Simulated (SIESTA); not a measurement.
Runs of SIESTA 5.4.2 on GeSe. The structure is orthorhombic, space group Pnma (No. 62). Conventional cell: a = 10.790 Å, b = 3.820 Å, c = 4.380 Å, α = 90.00°, β = 90.00°, γ = 90.00°. Se (site symmetry m) is surrounded by 3 Ge at 2.54 to 2.58 Å. Around Ge (site symmetry m) lie 3 Se at 2.54 to 2.58 Å. 

```csv
level,potentials or basis,energy shift,gap on the mesh (eV),pressure (GPa),largest force (eV/Å)
PBE,"PseudoDojo 0.4 standard (PBE files), SZ (energy shift 0.01 Ry)",0.01 Ry,0.79,10.3,1.86
vdW-DF-cx,"PseudoDojo 0.4 standard (PBE files), DZP (energy shift 0.003 Ry; two zetas on semicore shells)",0.003 Ry,0.70,3.4,0.69
LDA,"PseudoDojo 0.4 standard (LDA files), DZP (energy shift 0.003 Ry; two zetas on semicore shells)",0.003 Ry,0.64,(b),(a)
PBEsol,"PseudoDojo 0.4 standard (PBEsol files), DZP (energy shift 0.003 Ry; two zetas on semicore shells)",0.003 Ry,0.64,2.1,0.64
PBE,"PseudoDojo 0.4 standard (PBE files), SZ (energy shift 0.003 Ry)",0.003 Ry,0.90,13.9,2.00
```

Alike in all rows: task band structure; no spin polarisation; cell as given; k mesh 3 × 7 × 6; smearing fermi-dirac 0.05 eV; grid cutoff 800 Ry.

Q: Fill in the values left out.

A: (a) 0.53; (b) 0.6.

Caveats: the basis of atomic orbitals isn't converged, which shifts pressures, moduli and gaps; the basis has no polarisation orbitals (some runs); forces of over 1 eV/Å show positions far from the minimum, so gaps and moduli don't describe the material at rest (some runs); the potentials were made for another functional, which shifts forces and pressure (some runs).

A k mesh can miss the band edges, and the runs leave out spin-orbit coupling on Ge, Se.

Wall-clock times with 8 atoms in the input: PBE band structure (2 runs), 30 to 43 s each; LDA band structure, 2.4 min; PBEsol band structure, 3.8 min; vdW-DF-cx band structure, 4.5 min. They ran on one thread of Arm Neoverse V1 or Intel Xeon 6975P-C (Granite Rapids). Launch command of the longest: `siesta < GeSe.fdf > GeSe.out 2>&1`. Each time covers all that its run computed. The hosts were shared with other jobs.
